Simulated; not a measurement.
ZrIn: the effect of target pressure

The system is ZrIn.

```
In Zr
1.0
     1.61830    0.93433    5.12158
    -1.61830    0.93433    5.12158
     0.00000   -1.86865    5.12158
In Zr
1 1
Direct
  0.00000 0.00000 0.00000
  0.50000 0.50000 0.50000
```

The cell comes from a database or a generator and needn't be the stable form of this composition.

Alike in all runs:

```yaml
Program: an electronic-structure code
Task: relaxation of cell and atoms
Functional: PBE
Potentials_or_basis: built-in PAW
Cutoff: "420 eV (not typed: the program's choice for these potentials)"
k_mesh: 10 × 10 × 10
Occupations: fermi-dirac, width 0.05 eV
Spin: no spin polarisation
```

Each run relaxes the cell or the atoms first.

Q: One run gave: relaxed volume 19.55 Å³/atom. Which target pressure did it use?
A. 2 GPa
B. 5 GPa
C. 30 GPa
D. 0 GPa
E. 20 GPa

A: E.

| target pressure | relaxed volume (Å³/atom) |
| --- | --- |
| 0 GPa | 23.11 |
| 2 GPa | 22.59 |
| 5 GPa | 21.91 |
| 10 GPa | 20.98 |
| 20 GPa | 19.55 |
| 30 GPa | 18.48 |

Caveats: the plane-wave basis is chosen anew once the cell has moved, so the energies of steps on either side of that aren't comparable; the volume moved by over 15 % (some runs).

Cost: 6 timed runs behind this (PBE cell relaxation; inputs of 2 atoms) took 11 to 17 s of wall time each (median 14 s), on 2 threads of Arm Neoverse V2. Launch command: `dft run input.yaml --threads 2 --pin off --max-ram 5632MiB --backend cpu --events-out ev --progress --plain --runs-dir out`. The hosts were shared, and the program was a development build.
